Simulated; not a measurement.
The system is PIr2.

```xyz
3
Lattice="0.0000 2.7675 2.7675 2.7675 0.0000 2.7675 2.7675 2.7675 0.0000" Properties=species:S:1:pos:R:3 pbc="T T T"
Ir    4.1513    4.1513    4.1513
Ir    1.3838    1.3838    1.3838
P     0.0000    0.0000    0.0000
```

Program: an electronic-structure code. Alike in all runs: task band structure; potentials or basis all-electron LAPW, scalar-relativistic; no spin polarisation; cell as given; k mesh 8 × 8 × 8; smearing fermi-dirac 0.05 eV; basis error allowed 0.002 eV/atom.

**Question.** Order these runs on this cell by their pressure, lowest first.
A. level LDA; cutoff (eV) 264
B. level PBEsol; cutoff (eV) 263
C. level r2SCAN; cutoff (eV) 263

**Answer.** A (-4.8 GPa), B (-0.2 GPa), C (2.2 GPa).

Cost: 3 timed runs behind this (inputs of 3 atoms) took 6.8 to 7.6 s of wall time each, on 2 threads of AMD EPYC 9R45 (Zen 5). The hosts were shared, so the times are rough. The program was a development build.
